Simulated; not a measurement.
Runs of the program on KI. Symmetry: Fm-3m, No. 225, cubic system. Conventional cell: a = 7.066 Å, b = 7.066 Å, c = 7.066 Å, α = 90.00°, β = 90.00°, γ = 90.00°. I (site symmetry m-3m) has 6 K at 3.53 Å as nearest neighbours. K (site symmetry m-3m) is surrounded by 6 I at 3.53 Å.

```csv
task,level,potentials or basis,cell,k mesh,cutoff (eV),basis error allowed,gap on the mesh (eV),pressure (GPa),relaxed volume (Å³/atom)
relaxation of cell and atoms,BLYP,"all-electron LAPW, scalar-relativistic",relaxed,7 × 7 × 7,-,0.001 eV/atom,3.73,0.0,49.19
relaxation of cell and atoms,LDA,"all-electron LAPW, scalar-relativistic",relaxed,7 × 7 × 7,-,0.001 eV/atom,3.86,0.0,39.71
single point,PBE0,all-electron PAW datasets made for the crystal,as given,6 × 6 × 6,290,-,5.65,-,-
relaxation of cell and atoms,RPBE,"all-electron LAPW, scalar-relativistic",relaxed,7 × 7 × 7,-,0.001 eV/atom,3.95,0.0,51.06
band structure,PBEsol,"all-electron LAPW, inner shells corrected to Dirac's equation",as given,7 × 7 × 7,116,0.001 eV/atom,3.82,-0.3,-
band structure,PBEsol,"all-electron LAPW, non-relativistic",as given,7 × 7 × 7,115,0.001 eV/atom,(a),-0.1,-
single point,PBE,all-electron PAW datasets made for the crystal,as given,6 × 6 × 6,200,-,(b),0.6,-
single point,PBEsol,all-electron PAW datasets made for the crystal,as given,6 × 6 × 6,200,-,3.82,-0.3,-
relaxation of cell and atoms,PBE,"all-electron LAPW, scalar-relativistic",relaxed,7 × 7 × 7,-,0.001 eV/atom,3.86,0.0,(c)
band structure,PBEsol,"all-electron LAPW, scalar-relativistic",as given,7 × 7 × 7,116,0.001 eV/atom,3.82,-0.3,-
relaxation of cell and atoms,revPBE,"all-electron LAPW, scalar-relativistic",relaxed,7 × 7 × 7,-,0.001 eV/atom,3.95,0.0,50.38
```

Alike in all rows: no spin polarisation; smearing fermi-dirac 0.05 eV.

Fill in the values left out.

(a) 4.28; (b) 3.97; (c) 46.20.

Caveats: spin-orbit coupling is left out, which moves the levels of the heavy elements; an odd mesh through Γ misses points on the zone boundary, where band edges often lie (some runs); the volume moved by over 15 % (some runs); relativity is left out, which matters for the heavier elements (some runs).

A k mesh can miss the band edges, and the runs leave out spin-orbit coupling on I.

Not every run made on this cell is shown here.

Run times: 11 timed runs behind this (inputs of 2 atoms) took 1.5 s to 2.6 min of wall time each (median 7.2 s), on 1 to 2 threads of various Arm Neoverse and Intel Xeon processors. Of these: PBEsol single point, 1.5 s on 2 threads; PBE single point, 3.5 s on one thread; PBE cell relaxation, 7.2 s on one thread; BLYP cell relaxation, 14 s on one thread; revPBE cell relaxation, 14 s on one thread; PBE0 single point, 2.6 min on one thread. Launch command of the longest: `dft run input.yaml --threads 1 --pin off --max-ram 3072MiB --backend cpu --events-out ev --progress --plain --runs-dir out`. Each time covers all that its run computed. The hosts were shared, and the program was a development build.
